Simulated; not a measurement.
Runs of the program on K2Se. The structure is cubic, space group Fm-3m (No. 225). Conventional cell: a = 7.676 Å, b = 7.676 Å, c = 7.676 Å, α = 90.00°, β = 90.00°, γ = 90.00°. Se (site symmetry m-3m) has 8 K at 3.32 Å as nearest neighbours. K (site symmetry -43m) is surrounded by 4 Se at 3.32 Å.

```tsv
cell	gap on the mesh (eV)	pressure (GPa)
relaxed to 30 GPa	2.67	30.0
relaxed to 5 GPa	(a)	5.0
relaxed	2.11	0.0
relaxed to 20 GPa	2.89	20.0
relaxed to 10 GPa	(b)	10.0
```

Alike in all rows: task relaxation of cell and atoms; level PBEsol; potentials or basis all-electron LAPW, scalar-relativistic; no spin polarisation; k mesh 6 × 6 × 6; smearing fermi-dirac 0.05 eV; basis error allowed 0.002 eV/atom.

**Question.** Estimate the missing entries.

**Answer.** (a) 2.50; (b) 2.73.

A k mesh can miss the band edges, and the runs leave out spin-orbit coupling on Se.

Time and hardware: 5 timed runs behind this (PBEsol cell relaxation; inputs of 3 atoms) took 9.1 to 15 s of wall time each (median 14 s), on 2 threads of Intel Xeon Platinum 8375C (Ice Lake). The hosts were shared, so the times are rough. The program was a development build.
